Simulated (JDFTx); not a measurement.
# MoP (P-6m2) in JDFTx: settings compared, part 2 of 2

JDFTx 1.7.0 (patched build). Earlier steps stand in the parts before.

### Step 5. Band structure, RPBE

The input, bands.in:

```
lattice \
    6.0905872997    -3.0452936498     0.0000000000 \
    0.0000000000     5.2746033255     0.0000000000 \
    0.0000000000     0.0000000000     6.0301160637
coords-type Lattice
ion Mo     0.0000000000     0.0000000000     0.0000000000 1
ion P      0.3333333333     0.6666666667     0.5000000000 1

ion-species pseudo/Mo.upf
ion-species pseudo/P.upf
elec-cutoff 40 320
elec-ex-corr gga-x-rpbe gga-c-pbe
elec-smearing Fermi 0.0018374661
elec-n-bands 15
electronic-minimize nIterations 30 energyDiffThreshold 1e-06
davidson-band-ratio 1.3
forces-output-coords Cartesian
include path.kpoints
symmetries none
fix-electron-density run.$VAR

dump-name bands.$VAR
dump End Ecomponents EigStats BandEigs Kpoints Forces
```

The input, path.kpoints:

```
kpoint +0.0000000000 +0.0000000000 +0.0000000000 0.020000000000
kpoint +0.1000000000 +0.0000000000 +0.0000000000 0.020000000000
kpoint +0.2000000000 +0.0000000000 +0.0000000000 0.020000000000
kpoint +0.3000000000 +0.0000000000 +0.0000000000 0.020000000000
kpoint +0.4000000000 +0.0000000000 +0.0000000000 0.020000000000
kpoint +0.5000000000 +0.0000000000 +0.0000000000 0.020000000000
kpoint +0.4444444444 +0.1111111111 +0.0000000000 0.020000000000
kpoint +0.3888888889 +0.2222222222 +0.0000000000 0.020000000000
kpoint +0.3333333333 +0.3333333333 +0.0000000000 0.020000000000
kpoint +0.2777777778 +0.2777777778 +0.0000000000 0.020000000000
kpoint +0.2222222222 +0.2222222222 +0.0000000000 0.020000000000
kpoint +0.1666666667 +0.1666666667 +0.0000000000 0.020000000000
kpoint +0.1111111111 +0.1111111111 +0.0000000000 0.020000000000
kpoint +0.0555555556 +0.0555555556 +0.0000000000 0.020000000000
kpoint +0.0000000000 +0.0000000000 +0.0000000000 0.020000000000
kpoint +0.0000000000 +0.0000000000 +0.1000000000 0.020000000000
kpoint +0.0000000000 +0.0000000000 +0.2000000000 0.020000000000
kpoint +0.0000000000 +0.0000000000 +0.3000000000 0.020000000000
kpoint +0.0000000000 +0.0000000000 +0.4000000000 0.020000000000
kpoint +0.0000000000 +0.0000000000 +0.5000000000 0.020000000000
kpoint +0.0833333333 +0.0000000000 +0.5000000000 0.020000000000
kpoint +0.1666666667 +0.0000000000 +0.5000000000 0.020000000000
kpoint +0.2500000000 +0.0000000000 +0.5000000000 0.020000000000
kpoint +0.3333333333 +0.0000000000 +0.5000000000 0.020000000000
kpoint +0.4166666667 +0.0000000000 +0.5000000000 0.020000000000
kpoint +0.5000000000 +0.0000000000 +0.5000000000 0.020000000000
kpoint +0.4444444444 +0.1111111111 +0.5000000000 0.020000000000
kpoint +0.3888888889 +0.2222222222 +0.5000000000 0.020000000000
kpoint +0.3333333333 +0.3333333333 +0.5000000000 0.020000000000
kpoint +0.2916666667 +0.2916666667 +0.5000000000 0.020000000000
kpoint +0.2500000000 +0.2500000000 +0.5000000000 0.020000000000
kpoint +0.2083333333 +0.2083333333 +0.5000000000 0.020000000000
kpoint +0.1666666667 +0.1666666667 +0.5000000000 0.020000000000
kpoint +0.1250000000 +0.1250000000 +0.5000000000 0.020000000000
kpoint +0.0833333333 +0.0833333333 +0.5000000000 0.020000000000
kpoint +0.0416666667 +0.0416666667 +0.5000000000 0.020000000000
kpoint +0.0000000000 +0.0000000000 +0.5000000000 0.020000000000
kpoint +0.5000000000 +0.0000000000 +0.5000000000 0.020000000000
kpoint +0.5000000000 +0.0000000000 +0.4166666667 0.020000000000
kpoint +0.5000000000 +0.0000000000 +0.3333333333 0.020000000000
kpoint +0.5000000000 +0.0000000000 +0.2500000000 0.020000000000
kpoint +0.5000000000 +0.0000000000 +0.1666666667 0.020000000000
kpoint +0.5000000000 +0.0000000000 +0.0833333333 0.020000000000
kpoint +0.5000000000 +0.0000000000 +0.0000000000 0.020000000000
kpoint +0.3333333333 +0.3333333333 +0.0000000000 0.020000000000
kpoint +0.3333333333 +0.3333333333 +0.1000000000 0.020000000000
kpoint +0.3333333333 +0.3333333333 +0.2000000000 0.020000000000
kpoint +0.3333333333 +0.3333333333 +0.3000000000 0.020000000000
kpoint +0.3333333333 +0.3333333333 +0.4000000000 0.020000000000
kpoint +0.3333333333 +0.3333333333 +0.5000000000 0.020000000000
```

Potentials or basis: PseudoDojo-SR-PBE-0.5-standard with smoothed tails.

The run is started by

```console
$ jdftx -c 1 -i bands.in -o bands.out
```

Standard output:

```text
*************** JDFTx 1.7.0 (patched build) ***************

Input parsed successfully to the following command list (including defaults):
[... the input with its defaults ...]

---------- Initializing the Grid ----------
R =
[      6.09059     -3.04529            0  ]
[            0       5.2746            0  ]
[            0            0      6.03012  ]
unit cell volume = 193.72
G =
[    1.03162   0.595607         -0  ]
[          0    1.19121          0  ]
[          0         -0    1.04197  ]
Minimum fftbox size, Smin = [  52  52  52  ]
Chosen fftbox size, S = [  54  54  54  ]

---------- Initializing tighter grid for wavefunction operations ----------
R =
[      6.09059     -3.04529            0  ]
[            0       5.2746            0  ]
[            0            0      6.03012  ]
unit cell volume = 193.72
G =
[    1.03162   0.595607         -0  ]
[          0    1.19121          0  ]
[          0         -0    1.04197  ]
Minimum fftbox size, Smin = [  36  36  36  ]
Chosen fftbox size, S = [  36  36  36  ]

---------- Exchange Correlation functional ----------
Initialized LibXC exchange functional 'Hammer, Hansen, and Norskov'
Initialized LibXC correlation functional 'Perdew, Burke & Ernzerhof'

---------- Setting up pseudopotentials ----------
Width of ionic core gaussian charges (only for fluid interactions / plotting) set to 0

Reading pseudopotential file 'pseudo/Mo.upf':
  'Mo' pseudopotential, 'PBE' functional
  Generated using ONCVPSP code by D. R. Hamann
  14 valence electrons, 4 orbitals, 6 projectors, 1001 radial grid points, with lMax = 2
    4S    l: 0   occupation:  2.0   eigenvalue: -2.364714
    4P    l: 1   occupation:  6.0   eigenvalue: -1.414320
    4D    l: 2   occupation:  5.0   eigenvalue: -0.137921
    5S    l: 0   occupation:  1.0   eigenvalue: -0.150182
  Core radius for overlap checks: 1.35 bohrs.

Reading pseudopotential file 'pseudo/P.upf':
  'P' pseudopotential, 'PBE' functional
  Generated using ONCVPSP code by D. R. Hamann
  5 valence electrons, 2 orbitals, 6 projectors, 1001 radial grid points, with lMax = 2
    3S    l: 0   occupation:  2.0   eigenvalue: -0.513364
    3P    l: 1   occupation:  3.0   eigenvalue: -0.202372
  Core radius for overlap checks: 1.66 bohrs.

Initialized 2 species with 2 total atoms.

Folded 50 k-points by 1x1x1 to 50 k-points.

---------- Setting up k-points, bands, fillings ----------
No reducable k-points.
Computing the number of bands and number of electrons
Calculating initial fillings.
nElectrons:  19.000000   nBands: 15   nStates: 50

----- Setting up reduced wavefunction bases (one per k-point) -----
average nbasis = 2338.840 , ideal nbasis = 2340.769

---------- Setting up ewald sum ----------
Optimum gaussian width for ewald sums = 2.056506 bohr.
Real space sum over 1331 unit cells with max indices [  5  5  5  ]
Reciprocal space sum over 2197 terms with max indices [  6  6  6  ]

---------- Allocating electronic variables ----------
Reading n from file 'run.n' ... done
Initializing wave functions:  linear combination of atomic orbitals
Note: number of bands (15) exceeds available atomic orbitals (14)

----------- Band structure minimization -------------
Minimization will be done independently for each quantum number.

---- Minimization of quantum number:     0  [ +0.0000000 +0.0000000 +0.0000000 ]  0.040000000 ----
BandDavidson: Iter:   0  Eband: +0.164624938481903
BandDavidson: Iter:   1  Eband: +0.142659610778634  dEband: -2.196533e-02
BandDavidson: Iter:   2  Eband: +0.136545352649141  dEband: -6.114258e-03
BandDavidson: Iter:   3  Eband: +0.135891162916789  dEband: -6.541897e-04
[... 693 lines of inner loops ...]
BandDavidson: Iter:   7  Eband: +0.131863741635135  dEband: -1.069831e-06
BandDavidson: Iter:   8  Eband: +0.131863426564753  dEband: -3.150704e-07
BandDavidson: Converged (dEband<1.000000e-06)
	FillingsUpdate:  mu: +0.639519398  nElectrons: 19.000000
WARNING: these k-points are no uniform mesh, so that mu and the fillings of partly filled bands are only those of these points: take mu from the calculation that made the density or potential.

Dumping 'bands.eigStats' ...
	eMin: -1.610848 at state 14 ( [ +0.000000 +0.000000 +0.000000 ] spin 0 )
	HOMO: +0.638036 at state 8 ( [ +0.333333 +0.333333 +0.000000 ] spin 0 )
	mu  : +0.639519
	LUMO: +0.639866 at state 12 ( [ +0.111111 +0.111111 +0.000000 ] spin 0 )
	eMax: +1.041718 at state 9 ( [ +0.277778 +0.277778 +0.000000 ] spin 0 )
	HOMO-LUMO gap: +0.001830
	Optical gap  : +0.028017 at state 8 ( [ +0.333333 +0.333333 +0.000000 ] spin 0 )
Done!
[note: mu, HOMO and LUMO in a band run belong to the points of the path alone and aren't those of the crystal]
```

Hardware: 1 thread of Arm Neoverse V2, shared host.

Results:

| Quantity | Value |
| --- | --- |
| Band gap along the path | none (metal or under the smearing width) |

Levels at the corners of the path, in eV from the Fermi level:
```csv
point,band 7,band 8,band 9,band 10,band 11,band 12
Γ,-3.29,-3.29,-0.71,0.28,0.28,4.13
M,-3.93,-3.71,-1.28,-0.41,1.73,2.37
K,-5.24,-3.75,-1.50,-0.06,0.70,0.81
Γ,-3.29,-3.29,-0.71,0.28,0.28,4.13
A,-2.71,-2.71,-1.65,-1.65,1.34,2.94
L,-5.29,-4.42,-1.03,1.44,1.85,3.56
H,-5.70,-3.25,-1.29,1.56,3.29,4.22
A,-2.71,-2.71,-1.65,-1.65,1.34,2.94
L,-5.29,-4.42,-1.03,1.44,1.85,3.56
M,-3.93,-3.71,-1.28,-0.41,1.73,2.37
K,-5.24,-3.75,-1.50,-0.06,0.70,0.81
H,-5.70,-3.25,-1.29,1.56,3.29,4.22
```

### Step 6. Band structure, revPBE

The input, bands.in:

```
include MoP.lattice
coords-type Lattice
include MoP.ionpos

ion-species pseudo/Mo.upf
ion-species pseudo/P.upf
elec-cutoff 40 320
elec-ex-corr gga-x-pbe-r gga-c-pbe
elec-smearing Fermi 0.0018374661
elec-n-bands 15
electronic-minimize nIterations 30 energyDiffThreshold 1e-06
davidson-band-ratio 1.3
forces-output-coords Cartesian
include path.kpoints
symmetries none
fix-electron-density run.$VAR

dump-name bands.$VAR
dump End Ecomponents EigStats BandEigs Kpoints Forces
```

The input, MoP.lattice:

```
lattice \
    6.0905872997    -3.0452936498     0.0000000000 \
    0.0000000000     5.2746033255     0.0000000000 \
    0.0000000000     0.0000000000     6.0301160637
```

The input, MoP.ionpos:

```
ion Mo     0.0000000000     0.0000000000     0.0000000000 1
ion P      0.3333333333     0.6666666667     0.5000000000 1
```

path.kpoints is that of step 5.

Potentials or basis: PseudoDojo-SR-PBE-0.5-standard with smoothed tails.

The run is started by

```console
$ jdftx -c 1 -i bands.in -o bands.out
```

It converged, with:

```
Band gap along the path : none (metal or under the smearing width)
```

Levels at the corners of the path, in eV from the Fermi level:
```
point  band 6  band 7  band 8  band 9  band 10  band 11  band 12  band 13
    Γ   -4.16   -3.29   -3.29   -0.71     0.28     0.28     4.13     4.13
    M   -7.24   -3.93   -3.71   -1.27    -0.41     1.73     2.37     4.65
    K   -6.54   -5.24   -3.75   -1.50    -0.06     0.70     0.81     6.82
    Γ   -4.16   -3.29   -3.29   -0.71     0.28     0.28     4.13     4.13
    A   -7.82   -2.71   -2.71   -1.66    -1.66     1.34     2.94     2.94
    L   -6.13   -5.29   -4.42   -1.03     1.45     1.85     3.56     5.08
    H   -6.87   -5.69   -3.25   -1.29     1.56     3.29     4.22     4.31
    A   -7.82   -2.71   -2.71   -1.66    -1.66     1.34     2.94     2.94
    L   -6.13   -5.29   -4.42   -1.03     1.45     1.85     3.56     5.08
    M   -7.24   -3.93   -3.71   -1.27    -0.41     1.73     2.37     4.65
    K   -6.54   -5.24   -3.75   -1.50    -0.06     0.70     0.81     6.82
    H   -6.87   -5.69   -3.25   -1.29     1.56     3.29     4.22     4.31
```
